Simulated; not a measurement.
Input and command of a plane-wave DFT calculation:

```yaml
crystal:
  lattice:
    - [3.798949, 0.0, 0.0]
    - [0.0, 1.806697, 2.139481]
    - [0.0, -1.806697, 2.139481]
  atoms:
    - { symbol: Ti, position: [0.0, 0.044836, 0.044836] }
    - { symbol: Si, position: [0.5, 0.556664, 0.556664] }
basis:
  ecutwfc: 500
kpoints:
  mp_grid: { grid: [12, 16, 16] }
hamiltonian:
  xc: r2scan
scf:
  occupations: { method: gaussian, width: 0.1 }
output:
  forces: true
  stress: true
  eigenvalues: true
relax:
  adjacent_minimum: "off"
  f_tol: 0.01
  max_steps: 60
  cell: { stress_tol: 0.05 }
```

```bash
dft run input.yaml --threads 1 --pin off --max-ram 2560MiB --backend cpu --events-out ev --progress --plain --runs-dir out
```

Processor: AMD EPYC 9R45 96-Core Processor (Zen 5), 1 thread, on a host shared with other jobs.

Problem. How long does it run, and how much memory does it take?

Solution. About 70 s on 1 thread of AMD EPYC 9R45 96-Core Processor (Zen 5) (shared host), peak memory 0.74 GiB. It solves 12 bands at 511 k points (the mesh reduced by the symmetry that the task leaves, which can be less than the crystal's) with about 729 plane waves (on the last cell), in 30 SCF iterations over 5 ionic steps.
